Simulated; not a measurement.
Bulk crystal (MoP4) after relaxation:

```cif
data_structure
_symmetry_space_group_name_H-M 'P 1'
_symmetry_Int_Tables_number 1
_cell_length_a 6.2102
_cell_length_b 6.2102
_cell_length_c 5.8601
_cell_angle_alpha 98.740
_cell_angle_beta 98.740
_cell_angle_gamma 129.055
_cell_volume 164.19
loop_
_atom_site_label
_atom_site_type_symbol
_atom_site_fract_x
_atom_site_fract_y
_atom_site_fract_z
_atom_site_occupancy
Mo1 Mo 0.94107 0.05893 0.25000 1
Mo2 Mo 0.05893 0.94107 0.75000 1
P1 P 0.18422 0.37307 0.68273 1
P2 P 0.62693 0.81578 0.81727 1
P3 P 0.81578 0.62693 0.31727 1
P4 P 0.37307 0.18422 0.18273 1
P5 P 0.05535 0.49925 0.18941 1
P6 P 0.50075 0.94465 0.31059 1
P7 P 0.94465 0.50075 0.81059 1
P8 P 0.49925 0.05535 0.68941 1
```

Miller indices refer to the conventional cell of C2/c (No. 15), a = 5.342 Å, b = 11.213 Å, c = 5.860 Å, α = 90.00°, β = 110.69°, γ = 90.00°.

The (010) slab of 12 planes, 9.8 Å thick with 15 Å of vacuum as cut; outer planes P (top) and P (bottom).

The calculation used an electronic-structure code, DFT PBE, scalar-relativistic, plane waves, PAW. Settings: cutoff 420 eV, Γ-centred mesh 7×7×1 on the computed 20-atom cell, Gaussian smearing of 0.10 eV; no spin polarisation. The cell repeats along c with a dipole correction in the vacuum.

With the atoms at the bulk's places:

For the slab as cut, the surface energy (mean of both faces) is 1.39 J/m². The work function is 4.50 eV (top), 5.29 eV (bottom). The dipole of the slab along +c, per cell is 0.13 e·Å.

(1) What changes when all atoms relax within this surface cell and its symmetry?

Results:

(1) The energy falls by 0.179 J/m² a face, and the largest move is 0.21 Å.

| Property | Result |
| --- | --- |
| Surface energy (mean of both faces) | 1.21 J/m² |
| Work function | 4.59 eV (top), 5.15 eV (bottom) |
| Dipole of the slab along +c, per cell | 0.09 e·Å |

```tsv
plane (bottom to top)	atoms	spacing to next, bulk (Å)	relaxed (Å)	change (%)
1	P2	0.629	0.636	+1.1
2	P2	1.430	1.417	-0.9
3	P2	0.398	0.363	-8.8
4	Mo	1.321	1.392	+5.4
5	Mo	0.398	0.341	-14.4
6	P2	1.430	1.441	+0.8
7	P2	0.629	0.618	-1.8
8	P2	1.430	1.466	+2.5
9	P2	0.398	0.441	+10.8
10	Mo	1.321	1.108	-16.1
11	Mo	0.398	0.460	+15.6
12	P2
```

Wall-clock times, where recorded: PBE single point (2 runs, 10 to 20 atoms), 24 to 30 s each; PBE cell relaxation (10 atoms), 2.2 min; PBE relaxation (20 atoms), 3.1 min. They ran on 2 threads of AMD EPYC 9R45 (Zen 5) or Arm Neoverse V2. Launch command: `dft run input.yaml --threads 2 --pin off --max-ram 5120MiB --backend cpu --events-out ev --progress --plain --runs-dir out`. Each time covers all that its run computed. The hosts were shared, and the program was a development build.
